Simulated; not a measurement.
**Li2CO3: do the settings matter for the field gradients?**

Cell: a structure deposited in the COD, atoms as given.

Space group C2/c (No. 15); a = 8.3593, b = 4.9725, c = 6.1975 Å, β = 114.83°.

| site | Wyckoff | site symmetry | x | y | z |
| --- | --- | --- | --- | --- | --- |
| Li | 8f | 1 | 0.6965 | 0.9484 | 0.8344 |
| C | 4e | 2 | 0.5000 | 0.5657 | 0.2500 |
| O7 | 4e | 2 | 0.5000 | 0.8213 | 0.2500 |
| O9 | 8f | 1 | 0.1459 | 0.9365 | 0.3127 |

One atom of each set is listed; the run and its k-mesh use a cell of 12 atoms with edges of 4.86, 4.86, 6.20 Å.

Reference run. Method: Kohn–Sham DFT, PBE, plane waves and PAW (field gradients read without the response of the frozen cores, which leaves them typically 4 to 6 % off), scalar-relativistic, 420 eV cutoff, Γ-centred 5×5×4 k-points, Fermi–Dirac smearing 0.02 eV.

**Question.** The input is changed as follows: `total_charge`: not typed → -1; `basis.ecutwfc`: not typed → 250 eV; `kpoints.mp_grid.shift`: not typed → [0.5, 0.5, 0.5]. What happens to V_zz (10²¹ V/m²) and η?

**Answer.** 

```
site  V_zz reference  η reference  V_zz changed  η changed
  Li           0.089         0.90         0.065       0.90
   C            2.70         0.12         -1.75       0.14
  O7          -12.10         0.97         10.99       0.79
  O9           12.45         0.92         11.59       0.63
```

The largest change of V_zz along a kept axis is on C, from 2.70 to -1.75. In per cent, |V_zz| changes by -7 on O (all sites that start above 2, bar those whose gradient vanishes or changes sign or whose main axis turns by over 40°). Where |V_zz| stays above 0.1 and the axes keep their order, η moves most on O9, from 0.92 to 0.63. On C V_xx and V_yy change places (or their axes turn by over 50°), so the two values of η hide a larger change. V_zz changes sign on C (same axis). On O7 the largest principal value lies along another axis in the second run, so the two V_zz can't be compared directly. The changed cell holds a charge of -1 on a uniform background, so it isn't the neutral crystal. It has an odd number of electrons and no spin polarisation, so the extra carrier is shared by both spins and spread out, where a real one carries spin and can localise. At these positions the changed run has forces up to 2.9 eV/Å, so its atoms aren't at their own equilibrium. The gap no longer holds the Fermi energy in the changed run, so its gradients also hang on the k-mesh and the smearing. SCF iterations: 7 and 9. New warnings: cutoff below recommended. In the changed run the cutoff of 250 eV lies below the one recommended for these PAW files, so its values aren't converged ones.

On the reference run: At this cell the principal stresses reach 6 GPa in size with PBE, which can matter for small gradients. The largest force is 1.0 eV/Å, so the atoms aren't at the calculated equilibrium and relaxing them would move these values.

Timing: of two timed runs behind this (inputs of 12 atoms), the shorter needed 3.9 s of wall time and the longer 8.1 s, on one thread of Intel Xeon Platinum 8488C (Sapphire Rapids). Launch command: `dft run input.yaml --threads 1 --pin off --max-ram 3072MiB --backend cpu --events-out ev --progress --plain --runs-dir out`. The hosts were shared, and the program was a development build.
